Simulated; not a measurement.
## AgPt3: computed properties

Computed with an electronic-structure code, DFT PBEsol, scalar-relativistic, plane waves, PAW.

Settings: cutoff 420 eV, Γ-centred mesh 10×10×10 on the computed 4-atom cell, Gaussian smearing of 0.10 eV; no spin polarisation.

The structure is relaxed at this level of theory with its symmetry kept. Whether it is the stable form of this composition wasn't checked.

```
Ag Pt
1.0
     3.94018    0.00000    0.00000
     0.00000    3.94018    0.00000
     0.00000    0.00000    3.94018
Ag Pt
1 3
Cartesian
  0.0000 0.0000 0.0000
  0.0000 1.9701 1.9701
  1.9701 0.0000 1.9701
  1.9701 1.9701 0.0000
```

* Space group: Pm-3m (No. 221)
* Volume per atom: 15.29 Å³
* Formation energy from the elements' standard states (uncorrected): +0.034 eV/atom
* Kohn–Sham band gap: none (metal)
* Density of states at the Fermi level: 4.67 states/eV per cell
* Löwdin character within 0.5 eV of the Fermi level: Pt 5d 82 %, Pt 6s 7 %
* Bulk modulus: 239 GPa
* Its pressure derivative: 5.5
* Bader charges (e): Ag (1 in the cell) 0.29, Pt (3 in the cell) -0.10

Spin-orbit coupling is left out, which matters for the bands of heavy elements.

Run times: 11 of the runs behind this needed 1.3 to 46 s of wall time each (median 7.3 s), on 1 to 4 threads of various Arm Neoverse and Intel Xeon processors (where recorded). Some hosts were shared with other jobs. The program was a development build.
